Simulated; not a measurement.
# MnO: the effect of functional

The system is MnO.

```
Mn O
1.0
     0.00000    2.26752    2.26752
     2.26752    0.00000    2.26752
     2.26752    2.26752    0.00000
Mn O
1 1
Direct
  0.00000 0.00000 0.00000
  0.50000 0.50000 0.50000
```

The cell is a database's computed one.

The cell isn't the ideal one: volume scaled by 1.06.

Alike in all runs:

- Program: an electronic-structure code
- Task: single point
- Potentials or basis: all-electron LAPW, scalar-relativistic
- Basis error allowed: 0.001 eV/atom
- k mesh: 10 × 10 × 10
- Occupations: fermi-dirac, width 0.05 eV
- Spin: collinear spin, ferromagnetic start
- Starting moments: [4.0, 0.0] μB

| functional | cutoff | pressure (GPa) | moment (μB) |
| --- | --- | --- | --- |
| LDA | 310 eV (chosen from the basis error) | -19.7 | 4.79 |
| PBEsol | 310 eV (chosen from the basis error) | ? | ? |
| r2SCAN | 311 eV (chosen from the basis error) | -8.5 | 5.00 |

Problem. What does the run with functional PBEsol give?

Solution. Pressure -12.7 GPa; moment 4.86 μB.

Caveats: a cell with one magnetic atom can't hold antiferromagnetic order, which such compounds often take.

Wall times with 2 atoms in the input: PBEsol single point, 8.1 s on 2 threads of Arm Neoverse V2; LDA single point, 15 s on 2 threads of Arm Neoverse N1; r2SCAN single point, 29 s on 2 threads of Arm Neoverse N1. Each time covers all that its run computed. The hosts were shared with other jobs. The program was a development build.
